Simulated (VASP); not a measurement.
# CuPd (Skaergaardite) (Pm-3m) in VASP: notebook, part 2 of 2

VASP 6.6.1. The steps go on from the part before.

## (4) Relaxation of cell and atoms, PBE

INCAR

```
  PREC = Accurate
  ENCUT = 600
  EDIFF = 1E-6
  ISMEAR = 1
  SIGMA = 0.1
  LREAL = F
  LASPH = T
  NELM = 80
  ALGO = Normal
  ISIF = 3
  LWAVE = F
  LCHARG = F
  GGA = PE
  IBRION = 2
  NSW = 90
  EDIFFG = -0.01
```

KPOINTS

```
Automatic mesh
0
Gamma
  12 12 12
```

POSCAR

```
CuPd
1.0
    2.9880000000      0.0000000000      0.0000000000
    0.0000000000      2.9880000000      0.0000000000
    0.0000000000      0.0000000000      2.9880000000
Cu Pd
1 1
Direct
    0.0000000000      0.0000000000      0.0000000000
    0.5000000000      0.5000000000      0.5000000000
```

Potentials or basis: VASP PAW PBE potentials, release 64 (Cu, Pd).

Run with:

```console
$ cat potpaw_PBE.64/Cu/POTCAR potpaw_PBE.64/Pd/POTCAR > POTCAR
$ mpirun -np 1 vasp_std > vasp.out
```

OUTCAR:

```text
PREC = Accurate
   ENCUT = 600
   EDIFF = 1E-6
   ISMEAR = 1
   LREAL = F
   LASPH = T
   NELM = 80
   ISIF = 3
   GGA = PE
   IBRION = 2
   NSW = 90
   EDIFFG = -0.01

 ion  position               nearest neighbor table
   1  0.000  0.000  0.000-   2 2.59   2 2.59   2 2.59   2 2.59   2 2.59   2 2.59   2 2.59   2 2.59

   2  0.500  0.500  0.500-   1 2.59   1 2.59   1 2.59   1 2.59   1 2.59   1 2.59   1 2.59   1 2.59

  LATTYP: Found a simple cubic cell.
 ALAT       =     2.9880000000

  Lattice vectors:

 A1 = (   2.9880000000,   0.0000000000,   0.0000000000)
 A2 = (   0.0000000000,   2.9880000000,   0.0000000000)
 A3 = (   0.0000000000,   0.0000000000,   2.9880000000)

Analysis of symmetry for initial positions (statically):
=====================================================================
 Subroutine PRICEL returns:
 Original cell was already a primitive cell.

 Routine SETGRP: Setting up the symmetry group for a
 simple cubic supercell.

 Subroutine GETGRP returns: Found 48 space group operations
 (whereof 48 operations were pure point group operations)
 out of a pool of 48 trial point group operations.

The static configuration has the point symmetry O_h .

Analysis of symmetry for dynamics (positions and initial velocities):
=====================================================================
 Subroutine PRICEL returns:
 Original cell was already a primitive cell.

 Routine SETGRP: Setting up the symmetry group for a
[... 234 lines left out ...]
  ext. energy  EPLUGINS =         0.00000000
  ---------------------------------------------------
  free energy    TOTEN  =        -9.18513284 eV

  energy without entropy =       -9.18646056  energy(sigma->0) =       -9.18557541

 E-fermi :   7.9114     XC(G=0): -12.7719

 val. band max:        7.9025220587   @ k =   0.5000   0.4167   0.0000
 cond. band min:       7.9297100705   @ k =   0.3333   0.3333   0.0000
 fundamental gap:      0.0271880118
 Fermi energy:         7.9114108237

 k-point     1 :       0.0000    0.0000    0.0000
  band No.  band energies     occupation
      1       0.4255      2.00000
      2       3.6576      2.00000
      3       3.6576      2.00000
      4       5.6383      2.00000
      5       5.6383      2.00000
      6       5.6383      2.00000
      7       6.8941      2.00000
      8       6.8941      2.00000
      9       7.8322      1.97577
     10       7.8322      1.97577
     11       7.8322      1.97577
     12      16.8364      0.00000
     13      16.8364      0.00000
     14      16.8364      0.00000
[... 377 lines left out ...]
      1       3.2220      2.00000
      2       3.8997      2.00000
      3       4.8897      2.00000
      4       5.0834      2.00000
      5       5.9851      2.00000
      6       6.4498      2.00000
      7       6.6712      2.00000
      8       6.8294      2.00000
      9       7.5527      2.00000
     10       7.5631      2.00001
     11       7.9012      1.17198
     12      10.2430      0.00000
     13      15.1449      0.00000
     14      17.5633      0.00000

 [... further k-points ...]

------------------------ aborting loop because EDIFF is reached ----------------------------------------

  FORCE on cell =-STRESS in cart. coord.  units (eV):
  Direction    XX          YY          ZZ          XY          YZ          ZX
  --------------------------------------------------------------------------------------
  -------------------------------------------------------------------------------------
  Total       -0.0117298     -0.0117298     -0.0117298      0.0000000      0.0000000     -0.0000000
  in kB       -0.6854575     -0.6854575     -0.6854575      0.0000000      0.0000000     -0.0000000
  external PRESSURE =      -0.6854575 kB  Pullay stress =       0.0000000 kB
[... 17 lines left out ...]
  FREE ENERGIE OF THE ION-ELECTRON SYSTEM (eV)
  ---------------------------------------------------
  free  energy   TOTEN  =        -9.1851328421 eV

  energy  without entropy=       -9.1864605582  energy(sigma->0) =       -9.18557541

 reached required accuracy - stopping structural energy minimisation
```

Wall time 50 s (1 thread of Intel Xeon Platinum 8259CL at 2.50GHz (Skylake/Cascade Lake), shared host); peak memory 0.18 GiB.

Results:

* Free energy: -9.1851 eV
* Relaxed volume: 13.71 Å³/atom
* Relaxed cell: a = 3.015 Å, b = 3.015 Å, c = 3.015 Å, α = 90.00°, β = 90.00°, γ = 90.00°
* Space group after relaxing (to 0.05 Å): Pm-3m (No. 221)
* Energy gained by relaxing: 4.8 meV/atom
* Ionic steps: 3
* Pressure after relaxing: -0.1 GPa
* Band gap on the k mesh: none (metal or under the smearing width)

Step by step:
```
step  energy change (eV)  largest force (eV/Å)  pressure (GPa)  volume (Å³)
   1              0.0000                0.0000            4.26        26.68
   2             -0.0024                0.0000           -3.52        28.07
   3             -0.0097                0.0000           -0.07        27.42
```

Final structure:
```
Cu Pd
1.0
     3.01537    0.00000    0.00000
     0.00000    3.01537    0.00000
     0.00000    0.00000    3.01537
Cu Pd
1 1
Direct
  0.00000 0.00000 0.00000
  0.50000 0.50000 0.50000
```

Levels at points of the mesh, in eV from the Fermi level:
```tsv
k point	band 7	band 8	band 9	band 10	band 11	band 12	band 13	band 14
(0.00, 0.00, 0.00)	-1.02	-1.02	-0.08	-0.08	-0.08	8.92	8.92	8.92
(0.50, 0.00, 0.00)	-1.83	-1.83	-1.49	-0.91	-0.54	1.15	14.55	15.68
(0.50, 0.50, 0.00)	-0.93	-0.18	0.06	0.06	0.99	0.99	6.62	6.77
(0.50, 0.50, 0.50)	-1.16	-1.16	-0.13	-0.13	6.33	7.88	7.88	7.88
```

## (5) Relaxation of cell and atoms, PBE

This run uses another cell than the first one, of 13.71 Å³/atom, 1.028 times its volume.

Edit INCAR of step 4 so:

```diff
@@ -2,3 +2,3 @@
   ENCUT = 600
-  EDIFF = 1E-6
+  EDIFF = 1E-7
   ISMEAR = 1
@@ -15,2 +15,2 @@
   NSW = 90
-  EDIFFG = -0.01
+  EDIFFG = -0.005
```

KPOINTS is that of step 4.

POSCAR

```
CuPd                                    
1.0
    3.0153711911     -0.0000000000      0.0000000000
   -0.0000000000      3.0153711911     -0.0000000000
   -0.0000000000     -0.0000000000      3.0153711911
  Cu              Pd            
     1     1
Direct
     0.0000000000000000    0.0000000000000000    0.0000000000000000
     0.5000000000000000    0.5000000000000000    0.5000000000000000
```

Run with:

```console
$ cat potpaw_PBE.64/Cu/POTCAR potpaw_PBE.64/Pd/POTCAR > POTCAR
$ mpirun -np 1 vasp_std > vasp.out
```

Wall time 73 s (1 thread of Intel Xeon Platinum 8259CL at 2.50GHz (Skylake/Cascade Lake), shared host); peak memory 0.17 GiB.

It converged, with:

```yaml
Free_energy: -9.1855 eV
Relaxed_volume: 13.70 Å³/atom
Relaxed_cell: a = 3.015 Å, b = 3.015 Å, c = 3.015 Å, α = 90.00°, β = 90.00°, γ = 90.00°
Space_group_after_relaxing_to_0.05_Å: Pm-3m (No. 221)
Energy_gained_by_relaxing: 0.0 meV/atom
Ionic_steps: 3
Pressure_after_relaxing: 0.0 GPa
Band_gap_on_the_k_mesh: none (metal or under the smearing width)
```

Final structure:
```
Cu Pd
1.0
     3.01464    0.00000    0.00000
     0.00000    3.01464    0.00000
     0.00000    0.00000    3.01464
Cu Pd
1 1
Direct
  0.00000 0.00000 0.00000
  0.50000 0.50000 0.50000
```

Levels at points of the mesh, in eV from the Fermi level:
```csv
k point,band 8,band 9,band 10,band 11,band 12,band 13
"(0.00, 0.00, 0.00)",-1.02,-0.08,-0.08,-0.08,8.93,8.93
"(0.50, 0.00, 0.00)",-1.84,-1.49,-0.91,-0.54,1.15,14.56
"(0.50, 0.50, 0.00)",-0.18,0.06,0.06,0.98,0.98,6.63
"(0.50, 0.50, 0.50)",-1.16,-0.13,-0.13,6.33,7.89,7.89
```
